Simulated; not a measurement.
A sound run on NiH (Fm-3m), no spin polarisation (DFT, PBE, PAW with the program's default frozen-core files, scalar-relativistic):

```yaml
crystal:
  lattice:
    - [0.0, 1.8386712457, 1.8386712457]
    - [-1.8386712457, 1.8386712457, 0.0]
    - [-1.8386712457, -1.8386712457, 3.6773424914]
  atoms:
    - { symbol: Ni, position: [0.0, 0.0, 0.0] }
    - { symbol: Ni, position: [0.0, 0.5, 0.5] }
    - { symbol: H, position: [0.5, 0.25, 0.75] }
    - { symbol: H, position: [0.5, 0.75, 0.25] }
kpoints:
  mp_grid: { grid: [12, 12, 12] }
scf:
  occupations: { method: fermi_dirac, width: 0.05 }
  lower_state_search: "off"
hamiltonian:
  xc: pbe
  pseudopotentials: { kind: paw }
output:
  forces: true
  stress: true
  eigenvalues: true
```

It converged in 6 iterations. The run has no spin polarisation. Pressure 7.88 GPa.

The input is then changed, output keys apart:

```diff
-  occupations: { method: fermi_dirac, width: 0.05 }
+  occupations: { method: cold, width: 0.1 }
+  mixing: { algorithm: anderson, beta: 0.9 }
+  hubbard: { sites: [{ species: Ni, l: d, u_eff: 1.0 }], double_counting: fll }
```

Q: What happens?

A: The run converged. Free energy -11710.3639 eV against -11711.3002 eV (not comparable, since the functional, the files or the filling changed), cell moment 0.00 μB, pressure 7.32 GPa.
```
Ni: projections on atomic orbitals take those of the free atom [Ne] 3s2 3p6 3d8 4s2, of charge +0.00 (hamiltonian.pseudopotentials.projection_atoms); the dataset's partial waves leave at most 1.6e-6 of an orbital's norm unspanned inside its sphere
H: projections on atomic orbitals take those of the free atom 1s1, of charge +0.00 (hamiltonian.pseudopotentials.projection_atoms); the dataset's partial waves leave at most 1.2e-11 of an orbital's norm unspanned inside its sphere
Engine: dft
Pseudopotentials: kind: paw
Pseudopotential: Ni, paw, valence charge 18, recommended cutoff 420 eV (normal), Ni.paw
Pseudopotential: H, paw, valence charge 1, recommended cutoff 420 eV (normal), H.paw
Functional definition: PBE
  parameter kappa = 0.804
  parameter beta = 0.06672455060314922
  exchange = pbe_x(kappa = kappa, mu = beta*pi^2/3)
  correlation = pbe_c(beta = beta)
Crystal: 4 atoms, lattice volume = 24.864 Å³
Basis set: ecut = 420 eV, 501 PW (Γ), exchange–correlation on 36×36×64 points (8 copies of the dense FFT grid, shifted against one another)
Bands: 23, of which v1, the nominal top of the filled ones, is band 19 counted from 1 (18 counted from 0)
Symmetry: 24 space group operations
Space group: Fm-3m (ITA 225), of the structure as read, at distance tolerance 2.9e-5 Å
k-points: 189 of 1728
Non-local potential: Ni, projectors of the file, l = 0: 3, l = 1: 2, l = 2: 3, l = 3: 1
[...]
  Σ components = -11710.363881   (vs F -11710.363881, Δ=0.00e0)
--- Forces (eV/Å), atoms counted from 1 ---
  atom   1  Ni    -0.00000000    -0.00000000     0.00000000
  atom   2  Ni    -0.00000000    -0.00000000     0.00000000
  atom   3  H     -0.00000000    -0.00000000     0.00000000
  atom   4  H     -0.00000000    -0.00000000     0.00000000
  max |Σ_I F_I| component: 3.33e-29 eV/Å
--- Stress (GPa, compression-positive) ---
        7.324040       0.197887      -0.197887
        0.197887       7.324040      -0.197887
       -0.197887      -0.197887       7.324040
  P = ⅓ Tr σ = 7.3240 GPa (73.240 kbar)
--- Band table (eV; the first three rows and the last of 189) ---
  k-point 0: bands = ["-85.4764", "-85.4576", "-45.9696", "-45.8532", "-45.8532", "-45.8323", "-45.8323", "-45.8228", "4.8322", "10.8417", "12.2099", "14.8548", "14.8548", "15.0631", "15.0631", "15.0689", "16.0058", "16.0058", "16.7045", "16.7045", "21.2174", "30.1873", "32.2202"]
  k-point 1: bands = ["-85.4760", "-85.4579", "-45.9671", "-45.8528", "-45.8528", "-45.8327", "-45.8327", "-45.8253", "4.8899", "10.4785", "12.5002", "14.8674", "14.8674", "15.0493", "15.0771", "15.0771", "15.9971", "15.9971", "16.6800", "16.6800", "21.3716", "30.2739", "31.9065"]
  k-point 2: bands = ["-85.4750", "-85.4588", "-45.9598", "-45.8518", "-45.8518", "-45.8337", "-45.8337", "-45.8327", "5.0625", "9.7736", "12.9954", "14.9042", "14.9042", "14.9911", "15.1154", "15.1154", "15.9746", "15.9746", "16.6095", "16.6095", "21.8248", "30.5311", "31.0725"]
  k-point 188: bands = ["-85.4522", "-85.4522", "-45.9406", "-45.9406", "-45.9163", "-45.9163", "-45.8641", "-45.8641", "10.3704", "10.3704", "13.6140", "13.6140", "14.5087", "14.5087", "15.7132", "15.7132", "16.5989", "16.5989", "18.7959", "18.7959", "22.0928", "22.0928", "24.3287"]
Occupation matrices written to <dir>
```

Of two timed runs behind this (inputs of 4 atoms), the shorter needed 2.6 s of wall time and the longer 7.3 s, on 2 threads of Arm Neoverse V1. Launch command: `dft run input.yaml --threads 2 --pin off --max-ram 6144MiB --backend cpu --events-out ev --progress --plain --runs-dir out`. The hosts were shared, and the program was a development build.
